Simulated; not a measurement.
KOH (P2_1) from a database of computed structures, relaxed with r2SCAN. It is monoclinic, P2_1 (No. 4); a = 3.922 Å, b = 3.965 Å, c = 5.591 Å, β = 110.4° in the conventional setting, 13.58 Å³ an atom. K is surrounded by 5 O at 2.67–2.87 Å and 4 H at 2.67–2.73 Å; H is surrounded by 1 O at 0.97 Å and 4 K at 2.67–2.73 Å; O is surrounded by 1 H at 0.97 Å and 5 K at 2.67–2.87 Å.

The axes x, y and z are those of this cell:
```yaml
crystal:
  lattice:
    - [3.92197, 0.00000, -0.02362]
    - [0.00000, 3.96549, 0.00000]
    - [-1.92005, 0.00000, 5.25110]
  atoms:
    - { symbol: K, position: [0.14035, 0.23864, 0.27958] }
    - { symbol: K, position: [0.85965, 0.73864, 0.72042] }
    - { symbol: H, position: [0.46567, 0.10272, 0.93191] }
    - { symbol: H, position: [0.53433, 0.60272, 0.06809] }
    - { symbol: O, position: [0.39321, 0.25922, 0.78896] }
    - { symbol: O, position: [0.60679, 0.75922, 0.21104] }
```

Unstrained: With PBE the valence top lies at B and the conduction bottom at Γ, 3.956 eV higher; the smallest vertical gap, at Γ, is 3.979 eV. With r2SCAN the valence top lies at B and the conduction bottom at Γ, 4.563 eV higher; the smallest vertical gap, at Γ, is 4.582 eV. Least and direct gap differ so little that the kind isn't settled. The HSE06 gap is indirect, 5.603 eV (B to Γ), below the direct gap of 5.624 eV at Γ. Meshes: PBE 8×6×6, r2SCAN 8×6×6, HSE06 4×4×4. Strains are changes of length per length. After each strain the atoms were relaxed again with r2SCAN within the symmetry that the strain leaves, so tilts or polar shifts that break it weren't tested; points keep the names that they have in the unstrained zone. No spin polarisation and no zero-point or thermal motion.

Question: Estimate what biaxial -1.33 % in x and y, z held does to the gap.

Answer: PBE: the gap goes from 3.956 to 4.070 eV (+0.114 eV). r2SCAN: the gap goes from 4.563 to 4.681 eV (+0.118 eV). HSE06: the gap goes from 5.603 to 5.730 eV (+0.127 eV). The r2SCAN energy rises by 1.3 meV an atom.

Question: Estimate what isotropic +0.32 % on every length does to the gap.

Answer: PBE: the gap goes from 3.956 to 3.913 eV (-0.043 eV). r2SCAN: the gap goes from 4.563 to 4.519 eV (-0.044 eV). HSE06: the gap goes from 5.603 to 5.557 eV (-0.046 eV). The r2SCAN energy rises by 0.1 meV an atom.

Question: Estimate what uniaxial -2.47 % along x, other directions held does to the gap.

Answer: PBE: the gap goes from 3.956 to 4.047 eV (+0.091 eV). r2SCAN: the gap goes from 4.563 to 4.659 eV (+0.096 eV). HSE06: the gap goes from 5.603 to 5.709 eV (+0.106 eV). The r2SCAN energy rises by 1.7 meV an atom.

The meshes of the hybrids are coarse, so their gaps aren't converged to the digits shown.

Wall time of the runs with 6 atoms in the input: PBE single point (4 runs), 6.6 to 8.6 s each; r2SCAN single point (4 runs), 15 s each; HSE06 single point (4 runs), 59 to 85 s each. They ran on 4 threads of Arm Neoverse V1. Launch command: `dft run input.yaml --threads 4 --pin off --max-ram 4608MiB --backend cpu --events-out ev --progress --plain --runs-dir out`. This isn't a like-for-like benchmark. The hosts were shared with other jobs. The program was a development build.
